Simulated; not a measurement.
Input, command and steps of a relaxation.

```yaml
crystal:
  lattice:
    - [0.0, -6.3365469518, 4.4631407588]
    - [0.0, 6.3365469518, 4.4631407588]
    - [-6.3365469518, 0.0, -4.4631407588]
  atoms:
    - { symbol: Al, position: [0.5, 0.25, 0.25] }
    - { symbol: Al, position: [0.2615857665, 0.5025933531, 0.2574291408], spin: 0.091 }
    - { symbol: Al, position: [0.75, 0.0, 0.25] }
    - { symbol: Al, position: [1.0, 0.75, 0.25] }
    - { symbol: Al, position: [0.75, 0.5, 0.75] }
    - { symbol: Al, position: [0.9983305349, 0.242454504, 0.7478601953], spin: 0.091 }
    - { symbol: Al, position: [0.5, 0.75, 0.75] }
    - { symbol: Al, position: [0.25, 0.0, 0.75] }
    - { symbol: Ga, position: [0.75, 0.25, 0.0] }
    - { symbol: Ga, position: [0.5002357908, 0.4890216487, -0.029205923], spin: 0.091 }
    - { symbol: Ga, position: [0.0, 0.0, 0.0] }
    - { symbol: Ga, position: [0.2614606986, 0.7636173557, 0.0178074908], spin: 0.091 }
    - { symbol: Ga, position: [0.0, 0.5, 0.5] }
    - { symbol: Ga, position: [0.25, 0.25, 0.5] }
    - { symbol: Ga, position: [0.75, 0.75, 0.5] }
    - { symbol: Ga, position: [0.5, 0.0, 0.5] }
    - { symbol: "N", position: [0.7441374581, 0.2441374581, 0.25] }
    - { symbol: "N", position: [0.4935097443, 0.4886212536, 0.244405982], spin: 0.091 }
    - { symbol: "N", position: [0.9941374581, 0.9941374581, 0.25] }
    - { symbol: "N", position: [0.2287796942, 0.7502979283, 0.2511688859], spin: 0.091 }
    - { symbol: "N", position: [1.0071976325, 0.4922154222, 0.7455833438], spin: 0.091 }
    - { symbol: "N", position: [0.2465250854, 0.254088852, 0.7564185544], spin: 0.091 }
    - { symbol: "N", position: [0.7441374581, 0.7441374581, 0.75] }
    - { symbol: "N", position: [0.4941374581, 0.9941374581, 0.75] }
    - { symbol: "N", position: [0.5058625419, 0.2558625419, 0.5] }
    - { symbol: "N", position: [0.2558625419, 0.5058625419, 0.5] }
    - { symbol: "N", position: [0.7558625419, 0.0058625419, 0.5] }
    - { symbol: "N", position: [0.0058625419, 0.7558625419, 0.5] }
    - { symbol: "N", position: [0.7558625419, 0.5058625419, 1.0] }
    - { symbol: "N", position: [0.01322048, 0.2643304954, 0.9931484126], spin: 0.091 }
    - { symbol: "N", position: [0.5032128068, 0.7433490104, 0.9922590961], spin: 0.091 }
    - { symbol: "N", position: [0.2558625419, 0.0058625419, 1.0] }
    - { symbol: "N", position: [0.2458849693, 0.513995448, 0.0096758311], spin: 0.091 }
  host:
    lattice:
      - [3.1682734759, 0.0, 0.0]
      - [0.0, 3.1682734759, 0.0]
      - [0.0, 0.0, 4.4631407588]
    atoms:
      - { symbol: Al, position: [0.5, 0.5, 0.5] }
      - { symbol: Ga, position: [0.0, 0.0, 0.0] }
      - { symbol: "N", position: [0.5, 0.0, 0.7382749162] }
      - { symbol: "N", position: [0.0, 0.5, 0.2617250838] }
basis:
  ecutwfc: 420
  xc_grid: 2
kpoints:
  mp_grid: { grid: [2, 2, 2], shift: [0.5, 0.5, 0.5] }
hamiltonian:
  xc: pbe
scf:
  occupations: { method: gaussian, width: 0.01 }
output:
  forces: true
  stress: false
  eigenvalues: true
  populations: true
  charged_corrections:
    defect_position: [0.25, 0.5, 0.0]
    epsilon: [[9.6244, 0.0, 0.0], [0.0, 9.6244, 0.0], [0.0, 0.0, 9.6691]]
  write_density: true
  write_potential: true
  elf: true
  volumetric_format: npy
magnetization:
  spin_polarized: true
relax:
  adjacent_minimum: "off"
  f_tol: 0.025
  max_steps: 45
```

```bash
dft run input.yaml --threads 4 --pin off --max-ram 10240MiB --backend cpu --events-out ev --progress --plain --runs-dir out
```

Method: DFT PBE, scalar-relativistic, plane waves, PAW.

The cell holds a point defect: N interstitial, neutral.

Of 6 frames 6 are shown, positions in Å and forces in eV/Å; the SCF threshold varies from step to step. The mark taken_back stands on steps that the optimiser undid.

```xyz
33
Lattice="0.0000 -6.3365 4.4631 0.0000 6.3365 4.4631 -6.3365 0.0000 -4.4631" Properties=species:S:1:pos:R:3:forces:R:3 pbc="T T T" step=1 free_energy_over_end_meV_per_atom=66.38
Al   -1.5841   -1.5841    2.2316   -0.0618    0.1072    0.2984
Al   -1.6312    1.5272    2.2617    0.4557    0.7557   -0.1697
Al   -1.5841   -4.7524    2.2316    0.5469   -0.2712   -0.0887
Al   -1.5841   -1.5841    6.6947   -0.2001    1.5917   -1.0311
Al   -4.7524   -1.5841    2.2316    0.2198   -0.9145    0.8010
Al   -4.7389   -4.7896    2.2000    0.4763    0.7357    1.1953
Al   -4.7524    1.5841    2.2316    0.0286    0.1082    0.0367
Al   -4.7524   -1.5841   -2.2316    0.1290    0.1242    0.0756
Ga    0.0000   -3.1683    4.4631   -0.0362   -0.4745    0.1843
Ga    0.1851   -0.0711    4.5455   -2.6116    0.7087   -0.5636
Ga    0.0000    0.0000    0.0000   -0.0288    0.3569    0.1036
Ga   -0.1128    3.1819    4.4956    1.4302    0.9484    0.8324
Ga   -3.1683    3.1683    0.0000    0.1146    0.0148    0.2480
Ga   -3.1683    0.0000    0.0000    0.2173    0.0575   -0.1316
Ga   -3.1683    0.0000    4.4631    0.5617   -0.3466   -0.2991
Ga   -3.1683   -3.1683    0.0000   -0.0987    0.2805   -0.1850
N    -1.5841   -3.1683    3.2950    0.2262   -0.1661   -0.0684
N    -1.5487   -0.0310    3.2926   -1.4088   -1.3629    0.7148
N    -1.5841    0.0000    7.7582   -0.0559    0.2160    0.0771
N    -1.5915    3.3046    3.2488   -2.1020   -1.2188    1.0572
N    -4.7244   -3.2632    3.3644    0.9294    2.7117   -1.0687
N    -4.7931    0.0479   -1.1417    2.9504   -2.4403   -1.1140
N    -4.7524    0.0000    3.2950   -0.0224   -0.0646    0.0184
N    -4.7524    3.1683    3.2950    0.0003    0.0532    0.0596
N    -3.1683   -1.5841    1.1681   -0.1614   -0.0703   -0.0604
N    -3.1683    1.5841    1.1681    0.1073   -0.1542    0.1911
N    -3.1683   -4.7524    1.1681    0.3880   -0.0030   -0.3306
N    -3.1683    4.7524    1.1681   -0.1014    0.1832    0.0916
N    -6.3365   -1.5841    1.1681    0.2898   -0.8593    0.5900
N    -6.2931    1.5912   -3.1938   -1.2638   -0.1817   -4.3574
N    -6.2875    1.5216    1.1350   -0.8888    0.7698    2.9699
N    -6.3365   -1.5841   -3.2950   -0.0776    0.0321    0.1347
N    -0.0613    1.6989    3.3483    0.0482   -1.2273   -0.2128
33
Lattice="0.0000 -6.3365 4.4631 0.0000 6.3365 4.4631 -6.3365 0.0000 -4.4631" Properties=species:S:1:pos:R:3:forces:R:3 pbc="T T T" step=2 free_energy_over_end_meV_per_atom=18.84
Al   -1.5961   -1.6016    2.2344   -0.0609   -0.0060    0.0962
Al   -1.5921    1.5352    2.2334    0.2199    0.5545    0.0856
Al   -1.6018   -4.7631    2.2616    0.4173   -0.0425   -0.2706
Al   -1.5937   -1.5813    6.7003   -0.0414    0.9439   -0.6369
Al   -4.7485   -1.5619    2.2204    0.1614   -0.5731    0.4734
Al   -4.7449   -4.7797    2.2097    0.0745    0.3718    0.8112
Al   -4.7320    1.5894    2.2526   -0.0364   -0.0259    0.0302
Al   -4.7467   -1.6059   -2.2391    0.0928    0.2971    0.2935
Ga   -0.0012   -3.1556    4.4496   -0.0028   -0.3240    0.1560
Ga    0.1118   -0.0361    4.5172   -1.5003    0.6196   -0.5352
Ga    0.0045   -0.0355   -0.0298    0.0455    0.3928    0.1595
Ga   -0.0558    3.1894    4.4971    0.6839    0.4599    0.5168
Ga   -3.1535    3.1762    0.0122    0.1502   -0.0536    0.1624
Ga   -3.1452    0.0029    0.0161   -0.1112   -0.0791   -0.1251
Ga   -3.1764   -0.0138    4.4738    0.2819   -0.0176   -0.1743
Ga   -3.2017   -3.1659    0.0244    0.1696    0.0853   -0.1376
N    -1.5813   -3.1762    3.3007    0.0427   -0.0138   -0.0088
N    -1.6272   -0.0524    3.2796   -0.3616   -0.6766    0.5438
N    -1.5880   -0.0069    7.7655    0.0021    0.0931    0.0310
N    -1.6416    3.2916    3.2943   -1.0196   -0.8415    0.4596
N    -4.6708   -3.1693    3.3098    0.1760    1.3562   -0.5034
N    -4.7424   -0.0095   -1.1452    1.5888   -1.3401   -0.5546
N    -4.7418   -0.0002    3.2960   -0.0908   -0.0670    0.0003
N    -4.7545    3.1702    3.3029    0.0204    0.0121   -0.0488
N    -3.1719   -1.5819    1.1685   -0.0424   -0.0197   -0.0160
N    -3.1525    1.5885    1.1793   -0.1119   -0.0218   -0.0699
N    -3.1668   -4.7608    1.1726    0.2441   -0.0156   -0.1658
N    -3.1681    4.7539    1.1756   -0.0704    0.0047   -0.0096
N    -6.3416   -1.5777    1.1688    0.1240   -0.6233    0.4032
N    -6.2805    1.5680   -3.3236   -0.8670   -0.0284   -2.1716
N    -6.3122    1.5430    1.2301   -0.4160    0.4052    1.1791
N    -6.3392   -1.5862   -3.2824    0.0029    0.0411    0.0062
N    -0.0458    1.6903    3.3345    0.2347   -0.8676    0.0194
33
Lattice="0.0000 -6.3365 4.4631 0.0000 6.3365 4.4631 -6.3365 0.0000 -4.4631" Properties=species:S:1:pos:R:3:forces:R:3 pbc="T T T" step=3 free_energy_over_end_meV_per_atom=0.43
Al   -1.5985   -1.6121    2.2298    0.0216   -0.0349   -0.0185
Al   -1.5870    1.5810    2.2467    0.0272    0.0022   -0.1173
Al   -1.5974   -4.7547    2.2602   -0.0240    0.0050    0.0032
Al   -1.5971   -1.5581    6.6911    0.0251    0.0283   -0.0212
Al   -4.7347   -1.5589    2.2283   -0.0223    0.0484   -0.0314
Al   -4.7419   -4.7552    2.2472   -0.0627    0.0019   -0.1272
Al   -4.7341    1.5821    2.2606    0.0262    0.0009    0.0026
Al   -4.7335   -1.6122   -2.2335   -0.0201   -0.0295   -0.0173
Ga    0.0022   -3.1527    4.4359    0.0009    0.0681   -0.0587
Ga    0.0019   -0.0242    4.4817    0.0100    0.0121    0.1017
Ga    0.0025   -0.0193   -0.0288   -0.0007   -0.0664   -0.0684
Ga    0.0030    3.1972    4.4907   -0.0082   -0.0285    0.0848
Ga   -3.1315    3.1718    0.0255    0.0112    0.0076    0.0276
Ga   -3.1338   -0.0081    0.0235    0.0025   -0.0105    0.0198
Ga   -3.1976   -0.0086    4.4861   -0.0034   -0.0054    0.0234
Ga   -3.1996   -3.1642    0.0248   -0.0115    0.0040    0.0279
N    -1.5842   -3.1715    3.2986   -0.0071    0.0015   -0.0004
N    -1.6664   -0.0813    3.3049   -0.0434   -0.0050   -0.0080
N    -1.5847   -0.0009    7.7619   -0.0036    0.0026    0.0007
N    -1.6719    3.2478    3.3042   -0.0264    0.0125   -0.0058
N    -4.6597   -3.0878    3.3048    0.0374   -0.0042   -0.0027
N    -4.6636   -0.0806   -1.1596    0.0320   -0.0110    0.0066
N    -4.7468   -0.0010    3.2989    0.0031    0.0025   -0.0006
N    -4.7479    3.1654    3.2989    0.0084   -0.0018   -0.0012
N    -3.1662   -1.5859    1.1716    0.0046    0.0009   -0.0077
N    -3.1634    1.5813    1.1776   -0.0229    0.0046    0.0015
N    -3.1677   -4.7550    1.1768    0.0231    0.0037    0.0004
N    -3.1658    4.7507    1.1717   -0.0026   -0.0020   -0.0115
N    -6.3340   -1.6026    1.1872   -0.0018    0.0713   -0.0775
N    -6.3355    1.5807   -3.4275    0.0213    0.0152    0.0527
N    -6.3339    1.5820    1.2836    0.0005    0.0018   -0.0913
N    -6.3343   -1.5681   -3.2756    0.0019   -0.0409   -0.0389
N     0.0035    1.6000    3.3131    0.0032   -0.0546    0.3523
33
Lattice="0.0000 -6.3365 4.4631 0.0000 6.3365 4.4631 -6.3365 0.0000 -4.4631" Properties=species:S:1:pos:R:3:forces:R:3 pbc="T T T" step=4 free_energy_over_end_meV_per_atom=0.10
Al   -1.5968   -1.6119    2.2265   -0.0339    0.0185    0.0249
Al   -1.5692    1.5822    2.2359    0.0177    0.0043    0.0882
Al   -1.6038   -4.7538    2.2613   -0.0920   -0.0005    0.0291
Al   -1.5951   -1.5580    6.6875   -0.0497   -0.0256    0.0413
Al   -4.7360   -1.5578    2.2243    0.0501   -0.0314    0.0430
Al   -4.7636   -4.7555    2.2359   -0.0009    0.0176    0.0911
Al   -4.7275    1.5826    2.2611    0.0886    0.0003    0.0292
Al   -4.7341   -1.6121   -2.2366    0.0315    0.0167    0.0242
Ga    0.0028   -3.1488    4.4247    0.0006   -0.0461   -0.0090
Ga    0.0020   -0.0286    4.4992    0.0046   -0.0631   -0.1113
Ga    0.0026   -0.0213   -0.0391   -0.0002    0.0348    0.0001
Ga    0.0027    3.1979    4.5043    0.0035    0.0694   -0.1236
Ga   -3.1330    3.1721    0.0247   -0.0354   -0.0064   -0.0204
Ga   -3.1348   -0.0077    0.0228   -0.0222    0.0076   -0.0091
Ga   -3.1967   -0.0074    4.4864    0.0217    0.0081   -0.0097
Ga   -3.1979   -3.1646    0.0250    0.0270   -0.0068   -0.0146
N    -1.5875   -3.1697    3.2960    0.0489   -0.0044   -0.0092
N    -1.6681   -0.0798    3.3011    0.0004   -0.0243    0.0051
N    -1.5876   -0.0014    7.7590    0.0462    0.0055   -0.0134
N    -1.6707    3.2468    3.3010    0.0139    0.0229    0.0013
N    -4.6604   -3.0900    3.3004   -0.0176    0.0242    0.0058
N    -4.6637   -0.0804   -1.1619   -0.0024   -0.0233    0.0056
N    -4.7436   -0.0014    3.2960   -0.0469    0.0058   -0.0154
N    -4.7435    3.1666    3.2960   -0.0469   -0.0041   -0.0099
N    -3.1655   -1.5855    1.1697   -0.0043    0.0021   -0.0118
N    -3.1594    1.5818    1.1781   -0.0050    0.0028   -0.0335
N    -3.1727   -4.7546    1.1791    0.0113   -0.0008   -0.0427
N    -3.1654    4.7510    1.1695    0.0034    0.0015   -0.0086
N    -6.3339   -1.6032    1.1815   -0.0005    0.0320    0.0119
N    -6.3338    1.5826   -3.4297   -0.0075    0.0019    0.0475
N    -6.3340    1.5828    1.2934   -0.0005   -0.0021    0.0320
N    -6.3337   -1.5661   -3.2795   -0.0014   -0.0244    0.0122
N     0.0023    1.5903    3.3672   -0.0022   -0.0129   -0.0502
33
Lattice="0.0000 -6.3365 4.4631 0.0000 6.3365 4.4631 -6.3365 0.0000 -4.4631" Properties=species:S:1:pos:R:3:forces:R:3 pbc="T T T" step=5 free_energy_over_end_meV_per_atom=0.43 taken_back
Al   -1.6005   -1.6120    2.2244    0.0070   -0.0229   -0.0138
Al   -1.5571    1.5831    2.2530    0.0285    0.0003   -0.0466
Al   -1.6094   -4.7534    2.2502    0.0099   -0.0003   -0.0152
Al   -1.6005   -1.5583    6.6874    0.0067    0.0227   -0.0127
Al   -4.7309   -1.5583    2.2243   -0.0066    0.0227   -0.0132
Al   -4.7743   -4.7535    2.2532   -0.0283    0.0005   -0.0470
Al   -4.7219    1.5831    2.2503   -0.0099    0.0002   -0.0163
Al   -4.7308   -1.6120   -2.2387   -0.0070   -0.0232   -0.0137
Ga    0.0026   -3.1690    4.4210    0.0005   -0.0033    0.0489
Ga    0.0026   -0.0775    4.4846    0.0001    0.3276    0.0405
Ga    0.0025   -0.0013   -0.0422    0.0002    0.0031    0.0493
Ga    0.0027    3.2440    4.4847   -0.0006   -0.3284    0.0400
Ga   -3.1317    3.1700    0.0225    0.0126    0.0123   -0.0095
Ga   -3.1317   -0.0039    0.0224    0.0130   -0.0118   -0.0091
Ga   -3.1996   -0.0038    4.4856   -0.0131   -0.0122   -0.0093
Ga   -3.1996   -3.1666    0.0225   -0.0127    0.0125   -0.0097
N    -1.5849   -3.1725    3.2904   -0.0215    0.0138    0.0008
N    -1.6683   -0.0860    3.3024   -0.0247    0.0004    0.0097
N    -1.5849    0.0022    7.7535   -0.0215   -0.0136    0.0008
N    -1.6683    3.2522    3.3024   -0.0247    0.0000    0.0098
N    -4.6630   -3.0844    3.3023    0.0242   -0.0002    0.0097
N    -4.6631   -0.0859   -1.1607    0.0245    0.0000    0.0095
N    -4.7465    0.0022    3.2904    0.0220   -0.0139    0.0007
N    -4.7465    3.1640    3.2905    0.0214    0.0139    0.0009
N    -3.1657   -1.5852    1.1652   -0.0001    0.0002   -0.0035
N    -3.1484    1.5831    1.1783    0.0048   -0.0003    0.0080
N    -3.1830   -4.7535    1.1784   -0.0048   -0.0001    0.0078
N    -3.1657    4.7513    1.1652    0.0002    0.0003   -0.0039
N    -6.3340   -1.6205    1.1862    0.0002    0.0158   -0.0104
N    -6.3339    1.5831   -3.4121   -0.0005   -0.0001   -0.0310
N    -6.3339    1.5831    1.2845   -0.0005    0.0003    0.0477
N    -6.3339   -1.5497   -3.2768   -0.0003   -0.0156   -0.0105
N     0.0024    1.5834    3.4155    0.0009   -0.0004   -0.0094
33
Lattice="0.0000 -6.3365 4.4631 0.0000 6.3365 4.4631 -6.3365 0.0000 -4.4631" Properties=species:S:1:pos:R:3:forces:R:3 pbc="T T T" step=6 free_energy_over_end_meV_per_atom=0.00
Al   -1.5982   -1.6133    2.2256    0.0020    0.0001   -0.0001
Al   -1.5674    1.5828    2.2435    0.0047    0.0021    0.0020
Al   -1.6082   -4.7536    2.2586    0.0068    0.0011    0.0014
Al   -1.5980   -1.5569    6.6882    0.0032   -0.0034    0.0034
Al   -4.7333   -1.5569    2.2251   -0.0031   -0.0025    0.0023
Al   -4.7640   -4.7538    2.2435   -0.0046    0.0018    0.0019
Al   -4.7231    1.5829    2.2586   -0.0073    0.0011    0.0013
Al   -4.7332   -1.6134   -2.2375   -0.0017    0.0000   -0.0003
Ga    0.0026   -3.1551    4.4266    0.0004   -0.0090    0.0009
Ga    0.0024   -0.0395    4.4928    0.0012    0.0089    0.0025
Ga    0.0025   -0.0152   -0.0367    0.0002    0.0087    0.0027
Ga    0.0026    3.2066    4.4941   -0.0005   -0.0114   -0.0034
Ga   -3.1333    3.1723    0.0230    0.0028   -0.0004   -0.0018
Ga   -3.1335   -0.0065    0.0226    0.0035    0.0004    0.0004
Ga   -3.1979   -0.0065    4.4858   -0.0034    0.0003    0.0002
Ga   -3.1980   -3.1643    0.0229   -0.0031    0.0001   -0.0015
N    -1.5855   -3.1709    3.2951    0.0010    0.0010    0.0008
N    -1.6699   -0.0832    3.3010    0.0034    0.0045   -0.0009
N    -1.5855    0.0003    7.7582   -0.0006   -0.0006   -0.0002
N    -1.6703    3.2495    3.3009    0.0043   -0.0028   -0.0004
N    -4.6610   -3.0871    3.3009   -0.0042   -0.0033   -0.0005
N    -4.6615   -0.0832   -1.1621   -0.0035    0.0046   -0.0012
N    -4.7459    0.0003    3.2951    0.0008   -0.0010   -0.0005
N    -4.7458    3.1656    3.2951   -0.0011    0.0022    0.0012
N    -3.1656   -1.5853    1.1679   -0.0004    0.0012   -0.0009
N    -3.1558    1.5829    1.1766   -0.0006   -0.0013   -0.0021
N    -3.1756   -4.7536    1.1766    0.0007   -0.0010   -0.0018
N    -3.1657    4.7512    1.1679   -0.0007    0.0013   -0.0011
N    -6.3339   -1.6048    1.1830   -0.0001    0.0024   -0.0011
N    -6.3340    1.5830   -3.4208    0.0003   -0.0008   -0.0122
N    -6.3340    1.5831    1.2923   -0.0002   -0.0010    0.0022
N    -6.3340   -1.5652   -3.2797    0.0001    0.0008    0.0016
N     0.0026    1.5848    3.3756   -0.0002   -0.0041    0.0051
```

The run took 69 s on 4 threads of Intel(R) Xeon(R) Platinum 8488C (Sapphire Rapids), with other jobs on the host, peak memory 1.4 GiB.